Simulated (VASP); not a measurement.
Input of a VASP 6.6.1 run:

File INCAR:

```
ALGO = Fast
EDIFF = 1E-6
ENCUT = 520
GGA = PE
ISIF = 2
ISMEAR = -1
LASPH = T
LCHARG = T
LELF = T
LREAL = F
LVHAR = T
LWAVE = F
NBANDS = 20
NELM = 100
PREC = Accurate
SIGMA = 0.02
```

The input KPOINTS:

```
k-points
0
Gamma
  10 10 10
```

The input POSCAR:

```
MoSe2
1.0
    1.6541570353      0.9550280096      6.5329615161
   -1.6541570353      0.9550280096      6.5329615161
    0.0000000000     -1.9100560193      6.5329615161
Mo Se
1 2
Direct
    0.6667997438      0.6667997438      0.6667997438
    0.4179202111      0.4179202111      0.4179202111
    0.2489470451      0.2489470451      0.2489470451
```

Potentials or basis: VASP PAW PBE potentials, release 64 (Mo_sv, Se).

Launch:

```bash
$ cat potpaw_PBE.64/Mo_sv/POTCAR potpaw_PBE.64/Se/POTCAR > POTCAR
$ mpirun -np 1 vasp_std > vasp.out
```

Predict the largest force.

0.230 eV/Å.

Predict the pressure.

2.8 GPa.

Forces on the atoms (eV/Å):
```
Mo   0.000  0.000 -0.002
Se   0.000  0.000  0.230
Se   0.000  0.000 -0.228
```

The PBE single point behind this (3 atoms in its input) took 7.7 min on one MPI rank of Intel Xeon Platinum 8488C (Sapphire Rapids). The host was shared, so the time is rough.
